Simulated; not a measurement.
RbH:

```
Rb H
1.0
     0.00000    3.01850    3.01850
     3.01850    0.00000    3.01850
     3.01850    3.01850    0.00000
Rb H
1 1
Direct
  0.00000 0.00000 0.00000
  0.50000 0.50000 0.50000
```

Base run:

| Item | Value |
| --- | --- |
| Program | unnamed code |
| Functional | PBEsol |
| Potentials or basis | all-electron LAPW, scalar-relativistic |
| Cutoff | 108 eV (chosen from the basis error) |
| Basis error allowed | 0.001 eV/atom |
| k mesh | 8 × 8 × 8 |
| Occupations | gaussian, width 0.02 eV |
| Spin | no spin polarisation |

Its results: band gap on the k mesh 2.73 eV, direct; pressure -0.6 GPa.

Question: The run is repeated on the same cell with these changes: functional from PBEsol to PBE; occupations from gaussian, width 0.02 eV to gaussian, width 0.05 eV. What comes out?

Answer: Band gap on the k mesh 2.92 eV, direct; pressure 0.1 GPa.

A k mesh can miss the band edges.

Wall-clock times with 2 atoms in the input: PBEsol single point, 2.3 s; PBE single point, 2.5 s. They ran on one thread of Arm Neoverse V2. The times give a sense of scale, and aren't a controlled comparison. The hosts were shared with other jobs. The program was a development build.
